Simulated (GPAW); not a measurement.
Crystal: BiTeBr.

```
CELL_PARAMETERS angstrom
4.30963 0.00000 0.00000
-2.15481 3.73224 0.00000
0.00000 0.00000 6.80777
ATOMIC_POSITIONS crystal
Bi 0.00000 0.00000 0.00615
Te 0.33333 0.66667 0.26093
Br 0.66667 0.33333 0.73292
```

The cell is a database's computed one.

| Item | Value |
| --- | --- |
| Program | GPAW 26.7.0 |
| Task | relaxation of cell and atoms |
| Functional | PBEsol |
| Dispersion | D4 |
| Potentials or basis | PAW data sets generated in the run's folder for this functional |
| Cutoff | 600 eV |
| Basis | pw |
| k mesh | 5 × 5 × 3 |
| Occupations | fermi-dirac, width 0.05 eV |
| Spin | no spin polarisation |

At the start: pressure -2.0 GPa; volume 36.50 Å³/atom.

**Question.** Where does the relaxation end?

**Answer.** Over 14 steps the energy falls by 27.4 meV/atom and the volume is 32.45 Å³/atom (-11.1 %); space group P3m1 (No. 156, to 0.05 Å).

The path:
```
step  energy change (eV)  largest force (eV/Å)  pressure (GPa)  volume (Å³)
   1              0.0000                0.0949           -2.03       109.50
   2             -0.0087                0.0459           -1.77       108.78
   3             -0.0328                0.3469           -0.04       104.48
   4             -0.0350                0.3145           -0.06       104.31
   5             -0.0496                0.3009           -0.05       101.56
   6             -0.0521                0.3091           -0.08       101.27
   7             -0.0707                0.1724           -0.06        97.70
   8             -0.0733                0.0599           -0.09        97.87
   9             -0.0743                0.0625            0.01        97.74
  10             -0.0752                0.1077            0.06        97.69
  11             -0.0776                0.1708            0.15        97.51
  12             -0.0802                0.1621            0.15        97.37
  13             -0.0816                0.0843            0.08        97.33
  14             -0.0822                0.0196            0.02        97.34
```

Final structure:
```cif
data_structure
_symmetry_space_group_name_H-M 'P 1'
_symmetry_Int_Tables_number 1
_cell_length_a 4.2257
_cell_length_b 4.2257
_cell_length_c 6.2943
_cell_angle_alpha 90.000
_cell_angle_beta 90.000
_cell_angle_gamma 120.000
_cell_volume 97.34
loop_
_atom_site_label
_atom_site_type_symbol
_atom_site_fract_x
_atom_site_fract_y
_atom_site_fract_z
_atom_site_occupancy
Bi1 Bi 0.00000 0.00000 0.00765 1
Te1 Te 0.33333 0.66667 0.28334 1
Br1 Br 0.66667 0.33333 0.70901 1
```

Caveat: the real-space grid changes only in steps as the cell moves.

Timing: the PBEsol+D4 cell relaxation behind this (3 atoms in its input) took 6.2 min on one thread of Intel Xeon Platinum 8375C (Ice Lake). The host was shared with other jobs, which can slow a run.
